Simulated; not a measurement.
**What settings do to one calculation: wurtzite alloy of ZnO and CdO (4 of 8 Zn sites exchanged), 16 atoms with displaced atoms**

unnamed code (PAW, plane waves), atoms fixed. The base input:

```yaml
crystal:
  lattice:
    - [6.900153, 0.000000, 0.000000]
    - [0.000000, 5.975708, 0.000000]
    - [0.000000, 0.000000, 5.464141]
  atoms:
    - { symbol: Cd, position: [0.263370, 0.175147, 0.449481] }
    - { symbol: Cd, position: [0.006492, 0.280137, 0.980906] }
    - { symbol: Cd, position: [0.506874, 0.331792, 0.020752] }
    - { symbol: Cd, position: [0.224475, 0.860621, 0.993271] }
    - { symbol: Zn, position: [0.001558, 0.679926, 0.484958] }
    - { symbol: Zn, position: [0.731686, 0.133171, 0.480410] }
    - { symbol: Zn, position: [0.492500, 0.685388, 0.491513] }
    - { symbol: Zn, position: [0.769844, 0.810311, 0.019619] }
    - { symbol: O, position: [0.013699, 0.354173, 0.363234] }
    - { symbol: O, position: [0.487318, 0.322280, 0.411721] }
    - { symbol: O, position: [0.236656, 0.812750, 0.368675] }
    - { symbol: O, position: [0.753164, 0.808836, 0.371399] }
    - { symbol: O, position: [0.237484, 0.164870, 0.855884] }
    - { symbol: O, position: [0.006043, 0.658951, 0.870954] }
    - { symbol: O, position: [0.731840, 0.148591, 0.868972] }
    - { symbol: O, position: [0.492799, 0.676112, 0.901361] }
kpoints:
  mp_grid: { grid: [2, 2, 2], shift: [0.5, 0.5, 0.5] }
hamiltonian:
  xc: pbesol
scf:
  occupations: { method: fermi_dirac, width: 0.01 }
output:
  forces: true
  eigenvalues: true
  stress: true
  populations: true
```

Command:

```sh
dft run in.yaml --threads 7 --pin off --max-ram 13300MiB --runs-dir r --events-out ev --progress --plain
```

It converged in 10 iterations and 2.8 s of wall time on 7 threads of a Neoverse-V2 processor, on a host shared with other runs; peak host memory 0.9 GiB; largest force component 7.72 eV/Å, pressure 4.65 GPa. The cutoff was the default, 420 eV. The base isn't a converged reference: it has few k points, and its atoms are unrelaxed. Each run below changes the keys shown and caps the iterations.

| run | changed | ending | iterations | free energy less the base (meV per atom) | rms change of forces (eV/Å) | change of pressure (GPa) | wall time (s, shared host) |
| --- | --- | --- | --- | --- | --- | --- | --- |
| 1 | max_iter 50, k points a 2×2×1 mesh centred on Γ | converged | 12 | -64.1 | 0.280 | -1.88 | 1.2 CPU |
| 2 | initial_magnetization 1, max_iter 80, k points a 2×2×2 mesh centred on Γ | converged | 19 | 8.0 | 0.053 | -0.05 | 5.7 CPU |
| 3 | ecutwfc 300 eV, max_iter 60, k points a 2×2×1 mesh centred on Γ, total_charge -1 | converged | 12 | other zero | 0.331 | -1.17 | 1 CPU |
| 4 | xc_grid 1 (2 is the default), accuracy high, n_extra_bands 0, max_iter 70 | refused | – | – | – | – | – |
| 5 | max_iter 80, k points the Γ point alone | converged | 18 | 25.4 | 0.322 | -2.04 | 0.9 CPU |
| 6 | dispersion rvv10, max_iter 80 | refused | – | – | – | – | – |

«Other zero»: another functional, charge or dispersion term moves the zero of energy, so the difference says nothing of accuracy.

Which changes leave the result alone, and which of the same physical model moves the forces most?

None leaves the forces within 0.002 eV/Å. Run 5 (max_iter 80, k points the Γ point alone) moves them most among the runs with the same functional, charge and dispersion term, by 0.322 eV/Å.

Why did some runs give no result?

- run 4: inconsistent input (scf.n_extra_bands, scf.occupations.method): n_bands = 88 leaves no empty band above the 88 bands per channel that the deck's 176 electrons occupy, and the occupations search for the Fermi level (a smearing at a finite width, or …
- run 6: inconsistent input (hamiltonian.dispersion, hamiltonian.xc): `dispersion: rvv10` has no transferable b for PBE exchange — Sabatini et al. (2013) fitted b=6.3 to rPW86, and the PBE refits of Peng & Perdew (2017) are task-dependent (b=6.6 S22 / b=10.0 layered). …
